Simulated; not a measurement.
# All-electron card of ZrCl$_{2}$

```xyz
3
Lattice="1.6910 0.9763 6.4600 -1.6910 0.9763 6.4600 0.0000 -1.9526 6.4600" Properties=species:S:1:pos:R:3 pbc="T T T"
Zr    0.0000    0.0000    0.0000
Cl    0.0000    0.0000   11.2210
Cl    0.0000    0.0000   14.6125
```

Atom numbers follow the list: Zr1, Cl2, Cl3.

The cell is COD entry 1530902, as deposited and not checked against the literature; nothing was relaxed.

Methods: DFT, PBE, all-electron LAPW, scalar-relativistic; DFT, PBE, PAW with the program's default frozen-core files, scalar-relativistic.

For LAPW: a Γ-centred 9×9×9 k mesh, Fermi–Dirac smearing of 0.01 eV, basis error target 1 meV/atom, no spin polarisation. PAW takes a cutoff of 420 eV at this cell. The runs share mesh, smearing and spin set-up. Values come from LAPW unless marked.

```yaml
Pressure_at_this_cell: 2.84 GPa
Band_gap: 0.87 eV, indirect from S0 (0.341, -0.341, 0) to the line Γ–S0 (0.341, -0.341, 0)
Löwdin_charges_with_0.16_e_of_the_cell_spilling_out_of_the_atomic_basis_so_their_sizes_and_signs_hang_on_that_basis: Zr1 0.40, Cl2 -0.13, Cl3 -0.12 e
Largest_force: 0.163 eV/Å on Cl3
Bader_charges_from_the_PAW_run: Zr1 +1.39, Cl2 -0.69, Cl3 -0.69 e
Volume_per_atom: 21.33 Å³
```

Task: Predict this quantity. Smallest direct gap on the path.

Result: 1.46 eV.

Task: Give the computed value. Stress xx, yy, zz (compression positive).

Result: 2.60, 2.60, 3.33 GPa.

Run times: of two timed runs behind this (inputs of 3 atoms), the shorter took 51 s of wall time and the longer 2.3 min, on one thread (processor not recorded). The program was a development build.
